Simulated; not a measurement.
# CrTe2 (P-3m1): equation of state

An exercise on one series of results from a longer session: the logs are not shown, and one member is left open.

Method: DFT r²SCAN, scalar-relativistic, plane waves, PAW.

The runs add the D3(BJ) dispersion term to the functional named.

### The system as given

Symmetry: P-3m1, No. 164, trigonal system. The conventional cell has a = 3.823 Å, b = 3.823 Å, c = 6.080 Å, α = 90.00°, β = 90.00°, γ = 120.00°. Cr (site symmetry -3m) has 6 Te at 2.69 Å as nearest neighbours. Around Te (site symmetry 3m) lie 3 Cr at 2.69 Å.

Structure file:

```xyz
3
Lattice="3.8226 0.0000 0.0000 -1.9113 3.3105 0.0000 0.0000 0.0000 6.0799" Properties=species:S:1:pos:R:3 pbc="T T T"
Cr    0.0000    0.0000    3.0400
Te    0.0000    2.2070    1.4994
Te    1.9113    1.1035    4.5806
```

This cell comes from an earlier session at r²SCAN: 25.647 Å³/atom at 0.04 GPa, on a 10×10×6 mesh.

Volume factors to run: 0.980, 1.020, 0.960, 1.040.

The first run:

input.yaml reads:

```yaml
crystal:
  lattice:
    - [3.7969862195, 0.0, 0.0]
    - [-1.8984931098, 3.2882865239, 0.0]
    - [0.0, 0.0, 6.0391273088]
  atoms:
    - { symbol: Cr, position: [0.0, 0.0, 0.5], spin: 3.23 }
    - { symbol: Te, position: [0.3333333333, 0.6666666667, 0.2466071701] }
    - { symbol: Te, position: [0.6666666667, 0.3333333333, 0.7533928299] }
basis:
  ecutwfc: 500
  ecutrho_ratio: 4
kpoints:
  mp_grid: { grid: [10, 10, 6] }
hamiltonian:
  xc: r2scan
  dispersion: d3bj
scf:
  occupations: { method: gaussian, width: 0.05 }
output:
  forces: true
  stress: true
  eigenvalues: true
  populations: true
magnetization:
  spin_polarized: true
relax:
  f_tol: 0.01
  max_steps: 40
  cell: { stress_tol: 0.1, fix: [volume] }
```

On the command line:

```bash
> dft run input.yaml --threads 4 --pin off --max-ram 10240MiB --backend cpu --events-out ev --progress --plain --runs-dir out
```

Steps of the session up to this table: Volume × 0.980; Volume × 1.020; At 0.960 of the relaxed volume; At 1.040 of the relaxed volume.

One of the session's tables, all rows but one given; the rest of the session is left out.

It belongs to the step «Energy and pressure against volume». 

| volume (Å³/atom) | energy (meV/atom) | pressure (GPa) | moment of atom 1 (μB) |
| --- | --- | --- | --- |
| 24.621 | 5.80 | 1.84 | 2.89 |
| 25.134 | ? | ? | ? |
| 25.647 | 0.00 | 0.04 | 2.94 |
| 26.160 | 0.96 | -0.68 | 2.96 |
| 26.673 | 4.11 | -1.30 | 2.98 |

**Question.** Estimate the row for volume (Å³/atom) = 25.134.

Worked estimate for «energy (meV/atom)». A straight line through the neighbours (24.621, 5.80) and (25.647, 0.00) gives 5.80 + (0.00 − 5.80) × (25.134 − 24.621) / (25.647 − 24.621) = 2.90; a parabola fitted to 3 rows on both sides gives 1.61.

As computed: energy (meV/atom): 1.49; pressure (GPa): 0.89; moment of atom 1 (μB): 2.91. In «energy (meV/atom)» the line misses by +1.41 and the parabola by +0.12.

Caveats from the session: Warnings in the runs' records: dispersion damping borrowed, stability check not made.

Timing: 5 of the runs behind this (inputs of 3 atoms) took 49 to 75 s of wall time each (median 62 s), on 4 threads of Intel Xeon Platinum 8259CL (Skylake/Cascade Lake). The hosts were shared with other jobs. The program was a development build.
